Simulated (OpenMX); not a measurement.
The system is MnNi3.

```
CELL_PARAMETERS angstrom
3.59300 0.00000 0.00000
0.00000 3.59300 0.00000
0.00000 0.00000 3.59300
ATOMIC_POSITIONS crystal
Ni 0.50000 0.50000 0.00000
Ni 0.50000 0.00000 0.50000
Ni 0.00000 0.50000 0.50000
Mn 0.00000 0.00000 0.00000
```

```yaml
Program: OpenMX 3.8.5
Task: single point
Functional: PBE
Potentials_or_basis: OpenMX 2013 PBE set, Ni6.0H-s3p2d2, Mn6.0-s3p2d2, grid cutoff 500 Ry
k_mesh: 7 × 7 × 7
Occupations: fermi-dirac, width 0.05 eV
Spin: collinear spin, ferromagnetic start
Starting_moments: "[1.0, 1.0, 1.0, 4.0] μB"
```

On this cell: pressure -1.9 GPa; largest force zero by symmetry; net moment 4.89 μB per cell; site moments Ni +0.46; Mn +3.51 μB; band gap on the k mesh none (metal or under the smearing width).

The same run follows on a disturbed copy (atoms moved at random, drawn with an rms of 0.05 Å):

```
Ni Mn
1.0
     3.59300    0.00000    0.00000
     0.00000    3.59300    0.00000
     0.00000    0.00000    3.59300
Ni Mn
3 1
Direct
  0.50249 0.50054 0.00324
  0.49944 0.01137 0.49249
  0.98924 0.50058 0.49619
  0.99879 0.00126 0.00342
```

**Question.** What does the disturbed cell give?

**Answer.** The energy (extrapolated to zero smearing) moves by +7.6 meV/atom; pressure -1.6 GPa; largest force 0.610 eV/Å; net moment 4.89 μB per cell; site moments Ni +0.46; Mn +3.52 μB; band gap on the k mesh none (metal or under the smearing width).

Forces in eV/Å, atoms in the order of the input:
```
Ni  -0.320  0.225 -0.337
Ni  -0.220 -0.386  0.418
Ni   0.445  0.217  0.261
Mn   0.112 -0.057 -0.367
```

Caveats: the basis of atomic orbitals isn't converged, which shifts pressures, moduli and gaps.

Time and hardware: two timed runs behind this (PBE single point; inputs of 4 atoms) took 8.7 min of wall time each, on one thread of Arm Neoverse V1. Launch command: `openmx MnNi3.dat -nt 1 > MnNi3.std`. The hosts were shared with other jobs, which can slow a run.
